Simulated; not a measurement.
MgNi3C:

```
Ni Mg C
1.0
     3.80890    0.00000    0.00000
     0.00000    3.80890    0.00000
     0.00000    0.00000    3.80890
Ni Mg C
3 1 1
Direct
  0.50000 0.50000 0.00000
  0.50000 0.00000 0.50000
  0.00000 0.50000 0.50000
  0.00000 0.00000 0.00000
  0.50000 0.50000 0.50000
```

Program: an electronic-structure code. Alike in all runs: potentials or basis built-in PAW; cell as given; k mesh 7 × 7 × 7; cutoff (eV) 420.

Order these runs on this cell by their pressure, lowest first.
A. level PBEsol; spin collinear, ferromagnetic start; smearing gaussian 0.02 eV
B. level RPBE; spin collinear, ferromagnetic start; smearing gaussian 0.02 eV
C. level LDA; spin collinear, antiferromagnetic start; smearing gaussian 0.05 eV

C (-11.2 GPa), A (-5.3 GPa), B (5.8 GPa).

Caveats: the PAW data sets come from PBE, with cores solved anew for the run's functional, which leaves a small shift of forces and pressure; the starting moments weren't kept.

Runs at the PBE level aren't shown here.

Time and hardware: 3 timed runs behind this (inputs of 5 atoms) took 5.9 to 35 s of wall time each, on 2 threads of Arm Neoverse V1. Of these: RPBE single point, 5.9 s; PBEsol single point, 7.4 s. Each time covers all that its run computed. The hosts were shared, and the program was a development build.
